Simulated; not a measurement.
**What strain does to ZrNBr (R-3m)**

A 6-atom cell of ZrNBr (R-3m) from a materials database, relaxed with r2SCAN+rVV10 in a plane-wave code. It is trigonal, R-3m (No. 166); conventional cell a = 3.641 Å, c = 29.338 Å, 18.71 Å³ an atom. Zr has 4 N at 2.15–2.16 Å and 3 Br at 2.89 Å; Br has 3 Zr at 2.89 Å; N has 4 Zr at 2.15–2.16 Å.

The axes x, y and z are those of this cell:
```xyz
6
Lattice="1.8206 1.0511 9.7794 -1.8206 1.0511 9.7794 0.0000 -2.1023 9.7794" Properties=species:S:1:pos:R:3 pbc="T T T"
Zr    0.0000    0.0000   25.7473
Zr    0.0000    0.0000    3.5907
Br    0.0000    0.0000   17.9440
Br    0.0000    0.0000   11.3940
N     0.0000    0.0000   23.5855
N     0.0000    0.0000    5.7525
```

Unstrained: The PBE gap is indirect, 1.458 eV (Γ to k = (-0.057, 0.271, -0.391)), below the direct gap of 2.038 eV at k = (-0.057, 0.271, -0.391). r2SCAN gives an indirect gap of 1.740 eV, from Γ to k = (-0.057, 0.271, -0.391); the least direct gap is 2.355 eV at k = (-0.057, 0.271, -0.391). With HSE06 the valence top lies at Γ and the conduction bottom at k = (-0.057, 0.271, -0.391), 2.363 eV higher; the smallest vertical gap, at Γ–S₀ (0.99 of the way from Γ), is 3.061 eV. Meshes: PBE 8×8×8, r2SCAN 8×8×8, HSE06 6×6×6. Strains are changes of length per length. After each strain the atoms were relaxed again with r2SCAN+rVV10 in this cell and within any symmetry left, so distortions that break it or need a larger cell weren't tested; points keep the names that they have in the unstrained zone. Calculated for a static, non-magnetic cell.

Changes of the least gap in eV (an overlap counts as a negative gap):

| strain | volume change (%) | space group | PBE | r2SCAN | HSE06 |
| --- | --- | --- | --- | --- | --- |
| uniaxial +3.62 % along y | +3.6 | C2/m | +0.029 | +0.029 | – |
| biaxial +2.66 % in x and y, z held | +5.4 | R-3m | +0.063 | +0.063 | +0.083 |
| uniaxial +0.86 % along z | +0.9 | R-3m | +0.016 | +0.016 | +0.017 |

Uniaxial +3.62 % along y, other directions held. r2SCAN: the gap goes from 1.740 to 1.769 eV (+0.029 eV); the edges go from Γ → (-0.057, 0.271, -0.391) to Γ → (0.154, -0.154, -1/2). Stress change with PBE, compression positive: xx -2.22, yy -5.39, zz -0.59, yz +0.02 GPa.

Biaxial +2.66 % in x and y, z held. HSE06: the gap goes from 2.363 to 2.446 eV (+0.083 eV); the edges go from Γ → (-0.057, 0.271, -0.391) to Γ → Γ–S₀ (0.98). Stress change with PBE, compression positive: xx -5.40, yy -5.40, zz -0.81 GPa.

Uniaxial +0.86 % along z, other directions held. HSE06: the gap goes from 2.363 to 2.380 eV (+0.017 eV). Stress change with PBE, compression positive: xx -0.14, yy -0.14, zz -0.38 GPa.

The runs are scalar-relativistic, without spin-orbit coupling.

Where an edge lies off the special points, it is a point of the mesh or the k point where a search put PBE's edge or least direct gap, reused for the other functionals, whose own edges may lie a little apart.

Coordinates of k points refer to the reciprocal vectors of the primitive cell of the runs.

Wall times with 6 atoms in the input: PBE single point (4 runs), 3.8 to 9.8 s each; r2SCAN single point (4 runs), 8.2 to 17 s each; HSE06 single point (3 runs), 4.6 to 4.7 min each. They ran on 4 threads of Arm Neoverse V2. Launch command: `dft run input.yaml --threads 4 --pin off --max-ram 4608MiB --backend cpu --events-out ev --progress --plain --runs-dir out`. This isn't a like-for-like benchmark. The hosts were shared, and the program was a development build.
